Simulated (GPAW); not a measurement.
SiC:

```
Si C
1.0
     3.07569    0.00000    0.00000
    -1.53785    2.66363    0.00000
     0.00000    0.00000   10.07065
Si C
4 4
Direct
  0.00000 0.00000 0.18789
  0.00000 0.00000 0.68789
  0.33333 0.66667 0.43784
  0.66667 0.33333 0.93784
  0.00000 0.00000 0.00046
  0.00000 0.00000 0.50046
  0.33333 0.66667 0.24980
  0.66667 0.33333 0.74980
```

The cell is a database's computed one.

```yaml
Program: GPAW 26.7.0
Task: relaxation of cell and atoms
Functional: revPBE
Potentials_or_basis: the program's PAW data sets (release 1.2.1) made for this functional
Cutoff: 800 eV
Basis: pw
k_mesh: 6 × 6 × 2
Occupations: fermi-dirac, width 0.05 eV
Spin: no spin polarisation
```

At the start: pressure 7.7 GPa; volume 10.31 Å³/atom.

Problem. How do energy, volume and symmetry change on relaxing?

Solution. Over 7 steps the energy falls by 8.9 meV/atom and the volume is 10.65 Å³/atom (+3.3 %); space group P6_3mc (No. 186, to 0.05 Å).

The path:
```
step  energy change (eV)  largest force (eV/Å)  pressure (GPa)  volume (Å³)
   1              0.0000                0.0050            7.69        82.50
   2             -0.0074                0.0031            7.25        82.66
   3             -0.0206                0.0021            6.40        82.96
   4             -0.0367                0.0056            5.21        83.39
   5             -0.0527                0.0064            3.76        83.92
   6             -0.0649                0.0037            2.15        84.54
   7             -0.0713                0.0015            0.47        85.21
```

Final structure:
```xyz
8
Lattice="3.1094 0.0000 0.0000 -1.5547 2.6928 0.0000 0.0000 0.0000 10.1769" Properties=species:S:1:pos:R:3 pbc="T T T"
Si    0.0000    0.0000    1.9123
Si    0.0000    0.0000    7.0007
Si    0.0000    1.7952    4.4561
Si    1.5547    0.8976    9.5446
C     0.0000    0.0000    0.0044
C     0.0000    0.0000    5.0929
C     0.0000    1.7952    2.5421
C     1.5547    0.8976    7.6305
```

Caveat: the k mesh is coarse; the real-space grid changes only in steps as the cell moves.

Time and hardware: the revPBE cell relaxation behind this (8 atoms in its input) took 3.5 min (wall time) on one thread of Intel Xeon Platinum 8488C (Sapphire Rapids). The host was shared, so the time is rough.
